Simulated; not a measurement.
# Straining RbAu

Method: DFT r2SCAN, scalar-relativistic, plane waves, PAW. (500 eV cutoff, 10×10×10 k-mesh, Gaussian smearing of 0.02 eV, no spin polarisation)

The relaxed crystal:

```
CELL_PARAMETERS angstrom
4.09800 0.00000 0.00000
0.00000 4.09800 0.00000
0.00000 0.00000 4.09800
ATOMIC_POSITIONS crystal
Rb 0.50000 0.50000 0.50000
Au 0.00000 0.00000 0.00000
```

Deformation: uniaxial strain along c, with the lengths of a and b and the atoms relaxed and the angles held, all within the symmetry that the strain leaves. Energies are extrapolated to zero smearing. Stress is positive in compression, on the Cartesian axes of the cell above. Gaps are generalised Kohn–Sham gaps over the whole zone.

Spin-orbit coupling is left out, which matters for the bands and energies of heavy elements.

```csv
strain (%),ΔE (meV/atom),a (Å),b (Å),c (Å),σxx (GPa),σyy (GPa),σzz (GPa),gap (eV)
-4.5,?,?,?,3.914,?,?,?,?
-3.0,1.8,4.131,4.131,3.975,0.04,0.04,0.56,0.45
-1.5,0.4,4.113,4.113,4.037,0.02,0.02,0.29,0.49
+0.0,0.0,4.098,4.098,4.098,-0.01,-0.01,-0.01,0.53
+1.5,0.5,4.083,4.083,4.159,-0.04,-0.04,-0.31,0.52
+3.0,?,?,?,4.221,?,?,?,?
+4.5,4.1,4.041,4.041,4.282,0.00,0.00,-0.87,0.44
```

Task: Fill in the row at -4.5 %.

Result: ΔE 4.0 meV/atom; a 4.154 Å; b 4.154 Å; σxx 0.00 GPa; σyy 0.00 GPa; σzz 0.81 GPa; gap 0.40 eV.

Task: Fill in the row at +3.0 %.

Result: ΔE 1.8 meV/atom; a 4.065 Å; b 4.065 Å; σxx -0.04 GPa; σyy -0.04 GPa; σzz -0.60 GPa; gap 0.49 eV.

Timing: 14 of the runs behind this (inputs of 2 atoms) needed 9.4 to 79 s of wall time each (median 28 s), on one thread (processor not recorded). Among them: r2SCAN single point, 9.4 s; r2SCAN cell relaxation (6 runs), 43 to 79 s each. The times give a sense of scale, and aren't a controlled comparison. The program was a development build.
